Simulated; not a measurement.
# ZrO₂: 91Zr NMR of the central transition

Cell: an entry of the Crystallography Open Database (COD), taken as it stands.

Space group Pca2_1 (No. 29); a = 5.2600, b = 5.0680, c = 5.0770 Å.

```
site  Wyckoff  site symmetry       x       y       z
  Zr       4a              1  0.9700  0.7330  0.7500
  O5       4a              1  0.6390  0.9320  0.8940
  O9       4a              1  0.7710  0.4630  0.0000
```

One atom of each set is listed.

All values are calculated (DFT, PBE, plane waves and PAW, scalar-relativistic, 420 eV cutoff, Γ-centred 6×6×6 k-points, Fermi–Dirac smearing 0.02 eV), not measured.

91Zr has I = 5/2 and Q = -176.0 mb (Pyykkö 2018); at 9.4 T its Larmor frequency is ν₀ = 37.4 MHz. Only the quadrupole interaction is simulated: positions count from each site's isotropic chemical shift, and shift anisotropy, dipolar and J coupling are left out.

Q: Simulate the second-order pattern (static powder, Gaussian broadening 30 kHz) of site Zr (7 O at 2.05–2.26 Å).

A: The calculation gives C_Q = 18.5 MHz and η = 0.88, so ν_Q = 2.78 MHz and the centre of gravity lies at -1858 ppm (-69.4 kHz).

offset (kHz), height and a bar:
```
   -377.8          0 
   -359.0          5 #
   -340.2         19 ######
   -321.4         28 ########
   -302.6         30 #########
   -283.8         31 #########
   -265.0         32 ##########
   -246.2         33 ##########
   -227.4         35 ##########
   -208.6         36 ###########
   -189.8         38 ###########
   -171.0         40 ############
   -152.2         43 #############
   -133.4         46 ##############
   -114.6         49 ###############
    -95.8         53 ################
    -77.0         59 ##################
    -58.2         67 ####################
    -39.3         82 #########################
    -20.5         96 #############################
     -1.7         98 #############################
     17.1        100 ##############################
     35.9         80 ########################
     54.7         50 ###############
     73.5         35 ###########
     92.3         31 #########
    111.1         29 #########
    129.9         27 ########
    148.7         25 #######
    167.5         16 #####
    186.3          4 #
    205.1          0
```

At this cell the PBE pressure is 6 GPa, so with PBE the cell would grow if it were relaxed. Without spin–orbit coupling (the program notes it for Zr) the gradients can shift by some per cent, and by up to a factor of two, as the program warns.

Run time: the run behind this (12 atoms in its input) took 4.7 s (wall time) on 4 threads of AMD EPYC 9R45 (Zen 5), with a peak memory of 0.76 GiB. The command was `dft run input.yaml --threads 4 --pin off --max-ram 8192MiB --backend cpu --events-out ev --progress --plain --runs-dir out`. The host was shared, and the program was a development build.
